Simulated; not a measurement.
Density of states of In2Ag (I4/mcm, a = 6.947 Å, b = 6.947 Å, c = 5.818 Å, α = 90.00°, β = 90.00°, γ = 90.00°), in states per eV and primitive cell, averaged over bins of 0.5 eV. The calculation used DFT PBE, scalar-relativistic, plane waves, PAW.

Cutoff 420 eV; k points 8×8×8 on the computed 6-atom cell (Γ-centred); Gaussian smearing, width 0.10 eV; no spin polarisation.

The cell is relaxed at this level. The states (both spins) are summed by tetrahedra on a 12×12×12 mesh at the self-consistent density. Energies are bin centres; the table starts no lower than −8 eV and ends at 6 eV, or lower where the solved bands end.

It is a metal at this level.

```
E − E_F (eV) total In 5p Ag 4d In 5s Ag 5s
       -7.80   1.08   0.38   0.02   0.51   0.16
       -7.30   1.34   0.51   0.07   0.61   0.14
       -6.80   1.70   0.62   0.23   0.68   0.15
       -6.30   3.09   0.73   1.17   0.99   0.16
       -5.80   9.72   0.79   7.06   1.65   0.15
       -5.30   8.49   0.63   7.50   0.24   0.08
       -4.80  14.80   0.86  13.47   0.20   0.20
       -4.30   7.80   0.65   6.43   0.50   0.16
       -3.80   2.67   0.75   1.08   0.68   0.12
       -3.30   2.76   0.82   0.72   1.03   0.13
       -2.80   1.68   0.51   0.29   0.77   0.07
       -2.30   1.52   0.78   0.21   0.39   0.10
       -1.80   2.49   1.61   0.26   0.43   0.13
       -1.30   2.38   1.50   0.17   0.53   0.11
       -0.80   2.22   1.45   0.14   0.45   0.12
       -0.30   2.67   1.81   0.14   0.48   0.15
        0.20   2.34   1.56   0.11   0.47   0.11
        0.70   2.35   1.44   0.11   0.58   0.12
        1.20   2.29   1.39   0.09   0.57   0.12
        1.70   2.49   1.52   0.08   0.59   0.15
        2.20   2.53   1.54   0.07   0.51   0.24
        2.70   2.93   1.82   0.07   0.46   0.31
        3.20   2.77   1.78   0.06   0.32   0.31
        3.70   3.05   1.93   0.05   0.33   0.35
```

The columns after the total are the main Löwdin projections on the occupied valence shells of the potentials; 1 other is left out. The rest of the total lies in those, in shells that are empty in the free atom, which aren't projected, and between the atoms.

Time and hardware: 3 timed runs behind this took 4.6 s to 1.8 min of wall time each, on one thread (processor not recorded). Among them: PBE single point, 1.8 min. The program was a development build.
